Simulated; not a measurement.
## TiBe12, one structure, two calculations

Cell: a computed structure from the Materials Project (it need not be an observed phase), taken as it stands.

```cif
data_TiBe12
_symmetry_space_group_name_H-M 'P6/mmm'
_symmetry_Int_Tables_number 191
_cell_length_a 4.2288
_cell_length_b 4.2288
_cell_length_c 7.3291
_cell_angle_alpha 90.000
_cell_angle_beta 90.000
_cell_angle_gamma 120.000
loop_
_atom_site_label
_atom_site_type_symbol
_atom_site_symmetry_multiplicity
_atom_site_Wyckoff_symbol
_atom_site_fract_x
_atom_site_fract_y
_atom_site_fract_z
Ti Ti 1 a 0.0000 0.0000 0.0000
Be2 Be 2 c 0.6667 0.3333 0.0000
Be4 Be 2 d 0.6667 0.3333 0.5000
Be6 Be 2 e 0.0000 0.0000 0.3475
Be8 Be 6 i 0.0000 0.5000 0.2406
```

One atom of each set is listed.

First run. The numbers come from a DFT calculation (PBE, plane waves and PAW, scalar-relativistic, 420 eV cutoff, Γ-centred 8×8×4 k-points, Fermi–Dirac smearing 0.05 eV).

| site | V_zz (10²¹ V/m²) | η |
| --- | --- | --- |
| Ti | -0.22 | 0.00 |
| Be2 | -0.068 | 0.00 |
| Be4 | -0.24 | 0.00 |
| Be6 | -0.051 | 0.00 |
| Be8 | 0.15 | 0.01 |

Second run. The same atoms and settings, except that the functional is r2SCAN, the cutoff is 500 eV and the mesh is 9×9×5.

(1) Given the first result, estimate the second.

## Answers

(1) 

| site | V_zz | η | change of V_zz |
| --- | --- | --- | --- |
| Ti | -0.32 | 0.00 | -0.10 |
| Be2 | -0.054 | 0.00 | +0.01 |
| Be4 | -0.22 | 0.00 | +0.02 |
| Be6 | -0.038 | 0.00 | +0.01 |
| Be8 | 0.14 | 0.12 | -0.01 |

The largest change of V_zz is on Ti, from -0.22 to -0.32.

Timing: of two timed runs behind this (inputs of 13 atoms), the shorter took 4 s of wall time and the longer 9.2 s, on one thread of AMD EPYC 9R45 (Zen 5). Launch command: `dft run input.yaml --threads 1 --pin off --max-ram 2560MiB --backend cpu --events-out ev --progress --plain --runs-dir out`. The hosts were shared with other jobs. The program was a development build.
